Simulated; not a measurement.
Runs of the program on MnSe. It takes space group Fm-3m (No. 225, cubic). Conventional cell: a = 5.469 Å, b = 5.469 Å, c = 5.469 Å, α = 90.00°, β = 90.00°, γ = 90.00°. Se (site symmetry m-3m) is surrounded by 6 Mn at 2.73 Å. Mn (site symmetry m-3m) is surrounded by 6 Se at 2.73 Å. The cell is a database's computed one.

```csv
task,level,cell,smearing,gap on the mesh (eV),pressure (GPa),moment (μB),relaxed volume (Å³/atom)
relaxation of cell and atoms,BLYP+D4,relaxed,fermi-dirac 0.05 eV,-,0.0,4.53,18.85
single point,PBE,as given,gaussian 0.03 eV,none,-2.6,4.70,-
relaxation of cell and atoms,revPBE+D4,relaxed,fermi-dirac 0.05 eV,none,0.0,4.61,(a)
single point,PBE,as given,gaussian 0.029 eV,none,-2.6,4.70,-
relaxation of cell and atoms,BLYP+D3(BJ),relaxed,fermi-dirac 0.05 eV,-,0.0,(b),18.04
```

Alike in all rows: potentials or basis built-in PAW; spin collinear, ferromagnetic start; k mesh 8 × 8 × 8; cutoff (eV) 420.

Problem. Estimate the missing entries.

Solution. (a) 18.48; (b) 4.33.

Caveats: a cell with one magnetic atom can't hold antiferromagnetic order, which such compounds often take; the plane-wave basis is chosen anew once the cell has moved, so the energies of steps on either side of that aren't comparable (some runs); the PAW data sets come from PBE, with cores solved anew for the run's functional, which leaves a small shift of forces and pressure (some runs); semilocal functionals often make such compounds metallic where correlation or magnetic order opens a gap, which also shifts bond lengths (some runs); pairwise dispersion overbinds metals, which lowers pressure and volume (some runs).

A k mesh can miss the band edges, and the runs leave out spin-orbit coupling on Se.

A gap of «none» marks a metal or a gap under the smearing width.

Wall time of the runs with 2 atoms in the input: PBE single point (2 runs), 2.3 to 2.8 s each; BLYP+D4 cell relaxation, 8 s; BLYP+D3(BJ) cell relaxation, 8.5 s; revPBE+D4 cell relaxation, 9 s. They ran on 2 threads of Intel Xeon Platinum 8259CL (Skylake/Cascade Lake). Launch command: `dft run input.yaml --threads 2 --pin off --max-ram 5632MiB --backend cpu --events-out ev --progress --plain --runs-dir out`. The times give a sense of scale, and aren't a controlled comparison. The hosts were shared, and the program was a development build.
